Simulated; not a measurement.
Ideal shear of a crystal plane in ZrS$_{2}$

The calculation used DFT PBEsol, scalar-relativistic, plane waves, PAW. Cutoff 420 eV, Γ-centred 8×8×3 k-points, Gaussian smearing of 0.05 eV. No spin polarisation. Energies are free energies at this smearing, counted from the undisturbed cell; pressure is positive in compression.

The undisturbed cell (as given, not relaxed at this level; it stands at -0.4 GPa):

```xyz
6
Lattice="-3.6300 0.0000 0.0000 -1.8150 -3.1437 0.0000 0.0000 0.0000 11.7000" Properties=species:S:1:pos:R:3 pbc="T T T"
Zr    0.0000    0.0000    8.7750
Zr    0.0000    0.0000    2.9250
S    -1.8150   -1.0479   10.2328
S    -1.8150   -1.0479    4.3828
S    -3.6300   -2.0958    1.4672
S    -3.6300   -2.0958    7.3172
```

The cell holds layers and no dispersion correction was added, so their binding is poorly described.

The cut lies on the cell's a–b face, a (0 0 1) plane (indices in the standard cell, whose axes needn't be the Cartesian ones shown) of area 11.41 Å², between layers 2.93 Å apart. Vector c is tilted by f times 1·a + 0·b (length 3.630 Å) with the atoms' Cartesian places fixed: one unrelaxed fault a cell. The traction is dγ/du, the slope of γ against the slip u in Å. Some rows repeat others by symmetry and weren't run.

| f | γ (mJ/m²) | traction (GPa) |
| --- | --- | --- |
| 0.0000 | 0 | 0.0 |
| 0.1000 | 8 | 0.4 |
| 0.2000 | 29 | 0.7 |
| 0.3000 | 57 | 0.7 |
| 0.4000 | 80 | 0.5 |
| 0.5000 | 88 | 0.0 |
| 0.6000 | 80 | -0.5 |
| 0.7000 | 57 | -0.7 |
| 0.8000 | 29 | -0.7 |
| 0.9000 | 8 | -0.4 |

Q: Read off the first barrier and the stress needed to climb it, and compare with Frenkel's sinusoid.

A: The first sampled maximum lies at f = 0.500, a slip of 1.81 Å, with γ ≈ 88 mJ/m², which stands in for the unstable fault energy γ_us, and the steepest sampled slope before it is 0.7 GPa. A sinusoid γ = γ_us sin²(πu/λ) with its maximum there has λ = 3.63 Å and a largest slope πγ_us/λ = 0.8 GPa (1 mJ/m² per Å = 0.01 GPa). The stand-in is too high: the stress and forces give a traction of 0.9 GPa across the line at this point, so it is no saddle, and slip that bends off the line crosses lower.

Q: Is there a metastable fault on this line?

A: Apart from points where γ returns to about zero, no local minimum shows among the samples, so at this sampling the line offers no fault for a dislocation to split on; a fault can still lie off the line.

The cut is rigid; relaxing the faces lowers these energies and usually the stresses.

Cost: 6 runs of about 2.1 core-minutes in all, on Arm Neoverse V1 (shared hosts).